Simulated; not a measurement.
# Te4Mo3: pressure against volume

Reference cell: a measured structure from the Crystallography Open Database (COD), its atoms then relaxed with PBE in this cell.

```cif
data_Te4Mo3
_symmetry_space_group_name_H-M 'R-3:H'
_symmetry_Int_Tables_number 148
_cell_length_a 10.1790
_cell_length_b 10.1790
_cell_length_c 11.6740
_cell_angle_alpha 90.000
_cell_angle_beta 90.000
_cell_angle_gamma 120.000
loop_
_atom_site_label
_atom_site_type_symbol
_atom_site_symmetry_multiplicity
_atom_site_Wyckoff_symbol
_atom_site_fract_x
_atom_site_fract_y
_atom_site_fract_z
Te1 Te 6 c 0.0000 0.0000 0.2928
Te3 Te 18 f 0.2954 0.3331 0.5806
Mo Mo 18 f 0.5243 0.3514 0.4319
```

One atom of each set is listed; the run and its k-mesh use a cell of 14 atoms with edges of 7.05, 7.05, 7.05 Å.

Method: Kohn–Sham DFT, PBE, plane waves and PAW, scalar-relativistic, 420 eV cutoff, Γ-centred 5×5×5 k-points, Fermi–Dirac smearing 0.05 eV.

The cell is scaled uniformly, and the ions relax again at each size.

| V/V₀ | pressure (GPa) |
| --- | --- |
| 0.94 | ? |
| 0.96 | 4.5 |
| 0.98 | 3.3 |
| 1.00 | 2.3 |
| 1.02 | 1.4 |
| 1.04 | 0.6 |
| 1.06 | -0.1 |

Task: Estimate the row at V/V₀ = 0.94, the equilibrium volume and the bulk modulus.

Result: pressure (GPa): 5.9. Worked: a parabola in ln(V/V₀) through the other 6 rows gives 5.8 GPa there. It crosses zero pressure at V/V₀ = 1.057, the equilibrium volume of this functional, where the bulk modulus is B = −dP/d ln V = 32 GPa. The shape of the cell is held, so in this non-cubic crystal both values are those of uniform scaling, and B is an upper bound to the hydrostatic one.

Cost: 7 timed runs behind this (inputs of 14 atoms) needed 26 to 42 s of wall time each (median 31 s), on 4 threads of Intel Xeon 6975P-C (Granite Rapids). Launch command: `dft run input.yaml --threads 4 --pin off --max-ram 8192MiB --backend cpu --events-out ev --progress --plain --runs-dir out`. The hosts were shared, so the times are rough. The program was a development build.
